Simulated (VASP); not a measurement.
# LiHF2 (R-3m) in VASP: equation of state

Aim: energy against volume of LiHF2 in PBE, for its equilibrium volume and stiffness.

All numbers are computed with VASP 6.6.1; they aren't measurements. Logs are shortened: lines on timing, memory, paths and dates and some standing lists are left out, and cuts for length are marked.

### 1 The structure

The structure is trigonal, space group R-3m (No. 166). Conventional cell: a = 2.934 Å, b = 2.934 Å, c = 13.100 Å, α = 90.00°, β = 90.00°, γ = 120.00°. Around F (site symmetry 3m) lie 1 H at 1.14 Å. Around Li (site symmetry -3m) lie 6 F at 1.99 Å. H (site symmetry -3m) is surrounded by 2 F at 1.14 Å.

The cell comes from a database or a generator and needn't be the stable form of this composition.

### 2 Equation of state, PBE, 7.65 Å³/atom (volume scaled by 0.94)

The input, INCAR:

```
PREC = Accurate
ENCUT = 520
EDIFF = 1E-7
ISMEAR = -1
SIGMA = 0.05
LREAL = F
LASPH = T
NELM = 80
ALGO = Normal
ISIF = 2
LWAVE = F
LCHARG = F
GGA = PE
NBANDS = 17
```

The input, KPOINTS:

```
Automatic mesh
0
Gamma
  11 11 11
```

The input, POSCAR:

```
LiHF2
1.0
    1.4370367439      0.8296735510      4.2775476152
   -1.4370367439      0.8296735510      4.2775476152
    0.0000000000     -1.6593471019      4.2775476152
F Li H
2 1 1
Direct
    0.5866981200      0.5866981200      0.5866981200
    0.4133018800      0.4133018800      0.4133018800
    0.0000000000      0.0000000000      0.0000000000
    0.5000000000      0.5000000000      0.5000000000
```

Potentials or basis: VASP PAW PBE potentials, release 64 (F, Li_sv, H).

Launch:

```sh
cat potpaw_PBE.64/F/POTCAR potpaw_PBE.64/Li_sv/POTCAR potpaw_PBE.64/H/POTCAR > POTCAR
mpirun -np 1 vasp_std > vasp.out
```

OUTCAR:

```text
PREC = Accurate
   ENCUT = 520
   EDIFF = 1E-7
   ISMEAR = -1
   LREAL = F
   LASPH = T
   NELM = 80
   ISIF = 2
   GGA = PE

 Found    146 irreducible k-points:

 Following reciprocal coordinates:
            Coordinates               Weight
  0.000000  0.000000  0.000000      1.000000
  0.090909  0.000000  0.000000      6.000000
  0.181818  0.000000  0.000000      6.000000
  0.272727  0.000000  0.000000      6.000000
  0.363636  0.000000  0.000000      6.000000
  0.454545  0.000000  0.000000      6.000000
   k-points           NKPTS =    146   k-points in BZ     NKDIM =    146   number of bands    NBANDS=     17
   number of dos      NEDOS =    301   number of ions     NIONS =      4
   total plane-waves  NPLWV =  46656
   dimension x,y,z NGX =    36 NGY =   36 NGZ =   36
   dimension x,y,z NGXF=    72 NGYF=   72 NGZF=   72
   ions per type =               2   1   1
   NGX,Y,Z   is equivalent  to a cutoff of  13.04, 13.04, 13.04 a.u.
   NGXF,Y,Z  is equivalent  to a cutoff of  26.09, 26.09, 26.09 a.u.
 SYSTEM =  unknown system
   PREC   = accura    normal or accurate (medium, high low for compatibility)
   ISTART =      0    job   : 0-new  1-cont  2-samecut
   ICHARG =      2    charge: 1-file 2-atom 10-const
   ISPIN  =      1    spin polarized calculation?
   LNONCOLLINEAR =      F non collinear calculations
   LSORBIT =      F    spin-orbit coupling
   LASPH  =      T    aspherical Exc in radial PAW
   ENCUT  =  520.0 eV  38.22 Ry    6.18 a.u.   8.53  8.53  8.53*2*pi/ulx,y,z
   NELM   =     80;   NELMIN=  2; NELMDL= -5     # of ELM steps
   EDIFF  = 0.1E-06   stopping-criterion for ELM
   LREAL  =      F    real-space projection
   EDIFFG = 0.1E-05   stopping-criterion for IOM
   NSW    =      0    number of steps for IOM
   IBRION =     -1    ionic relax: 0-MD 1-quasi-New 2-CG
   NFREE  =      0    steps in history (QN), initial steepest desc. (CG)
   ISIF   =      2    stress and relaxation
   ISYM   =      2    0-nonsym 1-usesym 2-fastsym
   POTIM  = 0.5000    time-step for ionic-motion
   TEBEG  =    0.0;   TEEND  =   0.0 temperature during run
   PSTRESS=    0.0 pullay stress
   NELECT =      18.0000    total number of electrons
   NUPDOWN=      -1.0000    fix difference up-down
   EMIN   =  10.00;   EMAX   =-10.00  energy-range for DOS
   EFERMI =   0.00;   METHOD = LEGACY
   ISMEAR =    -1;   SIGMA  =   0.05  broadening in eV -4-tet -1-fermi 0-gaus
   EFERMI_NEDOS =   21; number of points for ismear=-14 and -15
   IALGO  =     38    algorithm
   IMIX   =      4    mixing-type and parameters
     AMIX     =   0.40;   BMIX     =  1.00
     AMIX_MAG =   1.60;   BMIX_MAG =  1.00
  volume/ion in A,a.u.               =       7.65        51.62
  Fermi-wavevector in a.u.,A,eV,Ry     =   1.371698  2.592134 25.600126  1.881556
  Thomas-Fermi vector in A             =   2.497372
   LORBIT       =      0    0 simple, 1 ext, 2 COOP (PROOUT), +10 PAW based schemes
   GGA     = PE    functional components
   LHFCALC =     F    Hartree Fock is set to
   AEXX    =    0.0000 exact exchange contribution
   IVDW    =     0    specifies the selected vdW correction
   LEPSILON=     F    determine dielectric tensor
   LRPA    =     F    only Hartree local field effects (RPA)
 non-spin polarized calculation
  energy-cutoff  :      520.00
  volume of cell :       30.60
 maximum number of plane-waves:       861
 NGX is ok and might be reduce to    36
   NGX = 17   NGY = 17   NGZ = 17

 number of electron      17.9999996 magnetization

 Free energy of the ion-electron system (eV)
  ---------------------------------------------------
  ext. energy  EPLUGINS =         0.00000000
  ---------------------------------------------------
  free energy    TOTEN  =       -18.09070666 eV

  energy without entropy =      -18.09070666  energy(sigma->0) =      -18.09070666

 E-fermi :  -1.0085     XC(G=0):  -9.5271

 val. band max:       -2.2377578193   @ k =   0.4545   0.4545   0.3636
 cond. band min:       6.5674917487   @ k =   0.0000   0.0000   0.0000
 fundamental gap:      8.8052495679
 Fermi energy:        -1.0085251445

 k-point     1 :       0.0000    0.0000    0.0000
  band No.  band energies     occupation
      1     -42.6065      2.00000
      2     -23.6619      2.00000
      3     -21.9945      2.00000
      4      -8.3226      2.00000
      5      -2.6775      2.00000
      6      -2.6775      2.00000
[... 9 lines left out ...]
     16      22.5065      0.00000
     17      22.5065      0.00000

 k-point     2 :       0.0909    0.0000    0.0000
  band No.  band energies     occupation
      1     -42.6032      2.00000
      2     -23.6332      2.00000
      3     -21.9796      2.00000
      4      -8.2796      2.00000
      5      -2.9258      2.00000
      6      -2.7132      2.00000
[... 9 lines left out ...]
     16      20.5755      0.00000
     17      22.5378      0.00000

 k-point     3 :       0.1818    0.0000    0.0000
  band No.  band energies     occupation
      1     -42.5947      2.00000
      2     -23.5561      2.00000
      3     -21.9417      2.00000
      4      -8.1646      2.00000
      5      -3.4932      2.00000
      6      -2.9327      2.00000
[... 9 lines left out ...]
     16      18.7068      0.00000
     17      22.5370      0.00000

 k-point     4 :       0.2727    0.0000    0.0000
  band No.  band energies     occupation
      1     -42.5835      2.00000
      2     -23.4518      2.00000
      3     -21.8926      2.00000
      4      -8.0136      2.00000
      5      -4.1272      2.00000
      6      -3.3306      2.00000
[... 9 lines left out ...]
     16      18.5700      0.00000
     17      22.4051      0.00000

 k-point     5 :       0.3636    0.0000    0.0000
  band No.  band energies     occupation
      1     -42.5732      2.00000
      2     -23.3521      2.00000
      3     -21.8484      2.00000
      4      -7.8768      2.00000
      5      -4.6474      2.00000
      6      -3.6691      2.00000
[... 9 lines left out ...]
     16      18.5083      0.00000
     17      21.4028      0.00000

 k-point     6 :       0.4545    0.0000    0.0000
  band No.  band energies     occupation
      1     -42.5672      2.00000
      2     -23.2910      2.00000
      3     -21.8228      2.00000
      4      -7.7979      2.00000
      5      -4.9365      2.00000
      6      -3.8533      2.00000
[... 9 lines left out ...]
     16      18.4735      0.00000
     17      20.4583      0.00000

 [... further k-points ...]
[... 5 lines left out ...]
  --------------------------------------------------------------------------------------
  -------------------------------------------------------------------------------------
  Total        1.3852152      1.3852152      3.2812649      0.0000000      0.0000000     -0.0000000
  in kB       72.5281520     72.5281520    171.8029668      0.0000000      0.0000000     -0.0000000
  external PRESSURE =     105.6197569 kB  Pullay stress =       0.0000000 kB

 VOLUME and BASIS-vectors are now :
 -----------------------------------------------------------------------------
  energy-cutoff  :      520.00
  volume of cell :       30.60
      direct lattice vectors                 reciprocal lattice vectors
     1.437036744  0.829673551  4.277547615     0.347938215  0.200882222  0.077926271
    -1.437036744  0.829673551  4.277547615    -0.347938215  0.200882222  0.077926271
     0.000000000 -1.659347102  4.277547615     0.000000000 -0.401764445  0.077926271

 POSITION                                       TOTAL-FORCE (eV/Angst)
 -----------------------------------------------------------------------------------
      0.00000      0.00000      7.52889        -0.000000      0.000000      0.582604
      0.00000      0.00000      5.30376        -0.000000     -0.000000     -0.582604
      0.00000      0.00000      0.00000        -0.000000     -0.000000     -0.000000
      0.00000      0.00000      6.41632         0.000000     -0.000000      0.000000
 -----------------------------------------------------------------------------------
    total drift:                                0.000000     -0.000000      0.000000

  FREE ENERGIE OF THE ION-ELECTRON SYSTEM (eV)
  ---------------------------------------------------
  free  energy   TOTEN  =       -18.0907066553 eV

  energy  without entropy=      -18.0907066553  energy(sigma->0) =      -18.09070666
```

Wall time 2.1 min (1 thread of Intel Xeon Platinum 8488C (Sapphire Rapids), shared host); peak memory 0.23 GiB.

What came out:

* Free energy: -18.0907 eV
* Largest force: 0.583 eV/Å
* Band gap on the k mesh: 8.81 eV, indirect (least direct gap 9.03 eV)

Caveat: the cutoff is under 1.25 times the usual one of these potentials, so pressure, stress and relaxed cells hold a basis-set (Pulay) error; an odd mesh through Γ misses points on the zone boundary, where band edges often lie.

### 3 Equation of state, PBE, 7.81 Å³/atom (volume scaled by 0.96)

The input, INCAR:

```
PREC = Accurate
ENCUT = 520
EDIFF = 1E-7
ISMEAR = -1
SIGMA = 0.05
LREAL = False
LASPH = True
NELM = 100
ALGO = Normal
ISIF = 2
LWAVE = False
LCHARG = False
GGA = PE
NBANDS = 17
```

The input, KPOINTS:

```
regular mesh
0
Gamma
  11 11 11
```

The input, POSCAR:

```
LiHF2
1.0
    1.4471570544      0.8355165150      4.3076721825
   -1.4471570544      0.8355165150      4.3076721825
    0.0000000000     -1.6710330299      4.3076721825
F Li H
2 1 1
Direct
    0.5866981200      0.5866981200      0.5866981200
    0.4133018800      0.4133018800      0.4133018800
    0.0000000000      0.0000000000      0.0000000000
    0.5000000000      0.5000000000      0.5000000000
```

Potentials or basis: VASP PAW PBE potentials, release 64 (F, Li_sv, H).

Launch:

```sh
cat potpaw_PBE.64/F/POTCAR potpaw_PBE.64/Li_sv/POTCAR potpaw_PBE.64/H/POTCAR > POTCAR
mpirun -np 1 vasp_std > vasp.out
```

Run time: 2.2 min. Hardware: 1 thread of Intel Xeon Platinum 8488C (Sapphire Rapids), shared host; peak memory 0.23 GiB.

The run converged. Its results:

```
Free energy            : -18.1313 eV
Largest force          : 0.418 eV/Å
Band gap on the k mesh : 8.68 eV, indirect (least direct gap 8.89 eV)
```

Caveat: the cutoff is under 1.25 times the usual one of these potentials, so pressure, stress and relaxed cells hold a basis-set (Pulay) error; an odd mesh through Γ misses points on the zone boundary, where band edges often lie.

### 4 Equation of state, PBE, 7.98 Å³/atom (volume scaled by 0.98)

The input, INCAR:

```
  PREC = Accurate
  ENCUT = 520
  EDIFF = 1E-7
  ISMEAR = -1
  SIGMA = 0.05
  LREAL = F
  LASPH = T
  NELM = 100
  ALGO = Normal
  ISIF = 2
  LWAVE = F
  LCHARG = F
  GGA = PE
  NBANDS = 17
```

The input, KPOINTS:

```
Automatic mesh
0
Gamma
  11 11 11
```

The input, POSCAR:

```
LiHF2
1.0
    1.4571377633      0.8412788799      4.3373812053
   -1.4571377633      0.8412788799      4.3373812053
    0.0000000000     -1.6825577598      4.3373812053
F Li H
2 1 1
Direct
    0.5866981200      0.5866981200      0.5866981200
    0.4133018800      0.4133018800      0.4133018800
    0.0000000000      0.0000000000      0.0000000000
    0.5000000000      0.5000000000      0.5000000000
```

Launch:

```sh
cat potpaw_PBE.64/F/POTCAR potpaw_PBE.64/Li_sv/POTCAR potpaw_PBE.64/H/POTCAR > POTCAR
mpirun -np 1 vasp_std > vasp.out
```

It took 2.2 min on 1 thread of Intel Xeon Platinum 8488C (Sapphire Rapids), shared host; peak memory 0.23 GiB.

The run converged. Its results:

* Free energy: -18.1632 eV
* Largest force: 0.263 eV/Å
* Band gap on the k mesh: 8.55 eV, indirect (least direct gap 8.76 eV)

Caveat: the cutoff is under 1.25 times the usual one of these potentials, so pressure, stress and relaxed cells hold a basis-set (Pulay) error; an odd mesh through Γ misses points on the zone boundary, where band edges often lie.

### 5 Equation of state, PBE, 8.30 Å³/atom (volume scaled by 1.02)

The input, INCAR:

```
SYSTEM = LiHF2
PREC = Accurate
ENCUT = 520
EDIFF = 1E-7
ISMEAR = -1
SIGMA = 0.05
LREAL = .False.
LASPH = .True.
NELM = 60
ALGO = Normal
ISIF = 2
LWAVE = .False.
LCHARG = .False.
GGA = PE
NBANDS = 17
```

The input, KPOINTS:

```
regular mesh
0
Gamma
  11 11 11
  0 0 0
```

The input, POSCAR:

```
LiHF2
1.0
    1.4766989936      0.8525725615      4.3956080353
   -1.4766989936      0.8525725615      4.3956080353
    0.0000000000     -1.7051451230      4.3956080353
F Li H
2 1 1
Direct
    0.5866981200      0.5866981200      0.5866981200
    0.4133018800      0.4133018800      0.4133018800
    0.0000000000      0.0000000000      0.0000000000
    0.5000000000      0.5000000000      0.5000000000
```

Potentials or basis: VASP PAW PBE potentials, release 64 (F, Li_sv, H).

Launch:

```sh
cat potpaw_PBE.64/F/POTCAR potpaw_PBE.64/Li_sv/POTCAR potpaw_PBE.64/H/POTCAR > POTCAR
mpirun -np 1 vasp_std > vasp.out
```

OUTCAR:

```text
SYSTEM = LiHF2
   PREC = Accurate
   ENCUT = 520
   EDIFF = 1E-7
   ISMEAR = -1
   LREAL = .False.
   LASPH = .True.
   NELM = 60
   ISIF = 2
   GGA = PE

 Found    146 irreducible k-points:

 Following reciprocal coordinates:
            Coordinates               Weight
  0.000000  0.000000  0.000000      1.000000
  0.090909 -0.000000 -0.000000      6.000000
  0.181818  0.000000 -0.000000      6.000000
  0.272727  0.000000 -0.000000      6.000000
[... 182 lines left out ...]
      6      -4.1580      2.00000
[... 9 lines left out ...]
     16      17.1471      0.00000
     17      19.1363      0.00000

 [... further k-points ...]
[... 5 lines left out ...]
  --------------------------------------------------------------------------------------
  -------------------------------------------------------------------------------------
  Total        0.5840748      0.5840748      0.5502151     -0.0000000      0.0000000      0.0000000
  in kB       28.1828902     28.1828903     26.5490833     -0.0000000      0.0000000      0.0000000
  external PRESSURE =      27.6382879 kB  Pullay stress =       0.0000000 kB

 VOLUME and BASIS-vectors are now :
 -----------------------------------------------------------------------------
  energy-cutoff  :      520.00
  volume of cell :       33.20
      direct lattice vectors                 reciprocal lattice vectors
     1.476698994  0.852572562  4.395608035     0.338593039  0.195486782  0.075833271
    -1.476698994  0.852572562  4.395608035    -0.338593039  0.195486782  0.075833271
     0.000000000 -1.705145123  4.395608035     0.000000000 -0.390973564  0.075833271

 POSITION                                       TOTAL-FORCE (eV/Angst)
 -----------------------------------------------------------------------------------
      0.00000      0.00000      7.73668         0.000000     -0.000000     -0.019448
      0.00000      0.00000      5.45014         0.000000      0.000000      0.019448
      0.00000      0.00000      0.00000         0.000000     -0.000000     -0.000000
      0.00000      0.00000      6.59341         0.000000      0.000000     -0.000000
 -----------------------------------------------------------------------------------
    total drift:                                0.000000     -0.000000      0.000000

  FREE ENERGIE OF THE ION-ELECTRON SYSTEM (eV)
  ---------------------------------------------------
  free  energy   TOTEN  =       -18.2038052630 eV

  energy  without entropy=      -18.2038052630  energy(sigma->0) =      -18.20380526
```

stdout:

```text
POSCAR found type information on POSCAR F LiH
 POSCAR found :  3 types and       4 ions
 scaLAPACK will be used
 LDA part: xc-table for (Slater+PW92), standard interpolation
 POSCAR, INCAR and KPOINTS ok, starting setup
 FFT: planning ... GRIDC
 FFT: planning ... GRID_SOFT
 FFT: planning ... GRID
 WAVECAR not read
 entering main loop
```

Wall time 2.3 min (1 thread of Intel Xeon Platinum 8488C (Sapphire Rapids), shared host); peak memory 0.24 GiB.

What came out:

* Free energy: -18.2038 eV
* Largest force: 0.019 eV/Å
* Band gap on the k mesh: 8.32 eV, indirect (least direct gap 8.52 eV)

Caveat: the cutoff is under 1.25 times the usual one of these potentials, so pressure, stress and relaxed cells hold a basis-set (Pulay) error; an odd mesh through Γ misses points on the zone boundary, where band edges often lie.

### 6 Equation of state, PBE, 8.46 Å³/atom (volume scaled by 1.04)

INCAR is that of step 5.

The input, KPOINTS:

```
Automatic mesh
0
Gamma
  11 11 11
  0 0 0
```

The input, POSCAR:

```
LiHF2
1.0
    1.4862882168      0.8581089021      4.4241517444
   -1.4862882168      0.8581089021      4.4241517444
    0.0000000000     -1.7162178042      4.4241517444
F Li H
2 1 1
Direct
    0.5866981200      0.5866981200      0.5866981200
    0.4133018800      0.4133018800      0.4133018800
    0.0000000000      0.0000000000      0.0000000000
    0.5000000000      0.5000000000      0.5000000000
```

Potentials or basis: VASP PAW PBE potentials, release 64 (F, Li_sv, H).

Launch:

```sh
cat potpaw_PBE.64/F/POTCAR potpaw_PBE.64/Li_sv/POTCAR potpaw_PBE.64/H/POTCAR > POTCAR
mpirun -np 1 vasp_std > vasp.out
```

Run time: 2.3 min. Hardware: 1 thread of Intel Xeon Platinum 8488C (Sapphire Rapids), shared host; peak memory 0.24 GiB.

The run converged. Its results:

```
Free energy            : -18.2139 eV
Largest force          : 0.149 eV/Å
Band gap on the k mesh : 8.21 eV, indirect (least direct gap 8.40 eV)
```

Caveat: the cutoff is under 1.25 times the usual one of these potentials, so pressure, stress and relaxed cells hold a basis-set (Pulay) error; an odd mesh through Γ misses points on the zone boundary, where band edges often lie.

### 7 Equation of state, PBE, 8.63 Å³/atom (volume scaled by 1.06)

The input, INCAR:

```
ALGO = Normal
EDIFF = 1E-7
ENCUT = 520
GGA = PE
ISIF = 2
ISMEAR = -1
LASPH = True
LCHARG = False
LREAL = False
LWAVE = False
NBANDS = 17
NELM = 60
PREC = Accurate
SIGMA = 0.05
```

The input, KPOINTS:

```
k-points
0
Gamma
  11 11 11
```

The input, POSCAR:

```
LiHF2
1.0
    1.4957552760      0.8635747113      4.4523318146
   -1.4957552760      0.8635747113      4.4523318146
    0.0000000000     -1.7271494225      4.4523318146
F Li H
2 1 1
Direct
    0.5866981200      0.5866981200      0.5866981200
    0.4133018800      0.4133018800      0.4133018800
    0.0000000000      0.0000000000      0.0000000000
    0.5000000000      0.5000000000      0.5000000000
```

Launch:

```sh
cat potpaw_PBE.64/F/POTCAR potpaw_PBE.64/Li_sv/POTCAR potpaw_PBE.64/H/POTCAR > POTCAR
mpirun -np 1 vasp_std > vasp.out
```

Run time: 1.7 min. Hardware: 1 thread of Intel Xeon Platinum 8488C (Sapphire Rapids), shared host; peak memory 0.24 GiB.

It converged, with:

```yaml
Free_energy: -18.2180 eV
Largest_force: 0.270 eV/Å
Band_gap_on_the_k_mesh: 8.10 eV, indirect (least direct gap 8.29 eV)
```

Caveat: the cutoff is under 1.25 times the usual one of these potentials, so pressure, stress and relaxed cells hold a basis-set (Pulay) error; an odd mesh through Γ misses points on the zone boundary, where band edges often lie.

### 8 Equation of state, PBE

Potentials or basis: VASP PAW PBE potentials, release 64 (F, Li_sv, H).

No new run: the results of the series are fitted here.

What came out:

```
Equilibrium volume                        : 8.67 Å³/atom (rough: see the caveat)
Bulk modulus at fixed shape and positions : 69 GPa (rough)
```

Energy against volume, from the lowest point:
```tsv
volume (Å³/atom)	energy (meV/atom)
7.650	31.83
7.813	21.68
7.976	13.71
8.138	7.75
8.301	3.56
8.464	1.03
8.627	0.00
```

Caveat: the cutoff is under 1.25 times the usual one of these potentials, so pressure, stress and relaxed cells hold a basis-set (Pulay) error; the minimum lies near or beyond the end of the volumes run; the cell was scaled at fixed shape and fractional positions, which overstates the stiffness of a crystal with free parameters, most of all of layers and chains.
